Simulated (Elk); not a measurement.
**ZnS: equation of state with PBE**

**What was measured.**

“Electronic, vibrational, and thermodynamic properties of ZnS (zincblende and rocksalt structure)”, 2009, arxiv:0911.5022 quotes, for a bulk crystal of ZnS: bulk modulus 76.9 GPa.

The system is ZnS.

```
Zn S
1.0
     0.00000    2.70200    2.70200
     2.70200    0.00000    2.70200
     2.70200    2.70200    0.00000
Zn S
1 1
Direct
  0.75000 0.75000 0.75000
  0.00000 0.00000 0.00000
```

```
Program                                   : Elk 11.2.3 (patched build)
Task                                      : equation of state
Functional                                : PBE
Potentials or basis                       : APW+lo converged
rgkmax                                    : 10
k mesh                                    : 9 × 9 × 9
Occupations                               : fermi-dirac, width 0.05 eV
Spin                                      : no spin polarisation
Local orbitals added to the species files : ["S d"]
Muffin-tin radii                          : S 1.98, Zn 2.16 bohr
gmaxvr                                    : 20
lmaxapw                                   : 10
lmaxo                                     : 8
nrmtscf                                   : 1.5
nxlo                                      : 2
lorbcnd                                   : yes
nempty                                    : 8
epspot                                    : 1e-06
epsengy                                   : 1e-05
maxscl                                    : 120
tforce                                    : yes
```

```
Equilibrium volume                      : 20.17 Å³/atom
Bulk modulus                            : 69 GPa
Pressure derivative of the bulk modulus : 4.4
```

Energy against volume, from the lowest point:
```tsv
volume (Å³/atom)	energy (meV/atom)
18.543	33.09
18.938	18.26
19.332	8.13
19.727	2.18
20.121	0.00
20.516	1.21
20.910	5.49
```

All runs of the series together: 13 min on 4 threads of Arm Neoverse V2, with other jobs on the host.

Against the measured bulk modulus of ZnS, 76.9 GPa (quoted in “Electronic, vibrational, and thermodynamic properties of ZnS (zincblende and rocksalt structure)”, 2009, arxiv:0911.5022), the calculated 69 GPa is off by -9.7 %. The fit is for a static lattice scaled at fixed shape and fixed fractional positions.

PBE usually gives volumes a little too large and moduli too small.
